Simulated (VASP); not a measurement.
BPO4:

```
P O B
1.0
    -2.16600    2.16600    3.32000
     2.16600   -2.16600    3.32000
     2.16600    2.16600   -3.32000
P O B
1 4 1
Cartesian
  0.0000 0.0000 0.0000
  3.2057 0.5978 -0.8698
  1.5682 1.0397 4.1898
  -1.0397 1.5682 2.4502
  0.5978 1.1263 0.8698
  0.0000 2.1660 1.6600
```

Base run:

```yaml
Program: VASP 6.6.1
Functional: BLYP
Potentials_or_basis: VASP PAW PBE potentials, release 64 (P, O, B)
Cutoff: 520 eV
k_mesh: 9 × 9 × 9
Occupations: fermi-dirac, width 0.05 eV
Spin: no spin polarisation
```

Its results: band gap on the k mesh 7.55 eV, indirect (least direct gap 7.75 eV).

Problem. The run is repeated on the same cell with these changes: functional from BLYP to revPBE; further incar settings from ALGO = Normal; EDIFF = 1e-06; NBANDS = 25 to ALGO = Normal; EDIFF = 1e-06. What comes out?

Solution. Band gap on the k mesh 7.67 eV, indirect (least direct gap 7.86 eV).

Wall time of the runs with 6 atoms in the input: revPBE band structure, 5 min; BLYP band structure, 5.8 min. They ran on one MPI rank of Intel Xeon Platinum 8488C (Sapphire Rapids). This isn't a like-for-like benchmark. The hosts were shared with other jobs, which can slow a run.
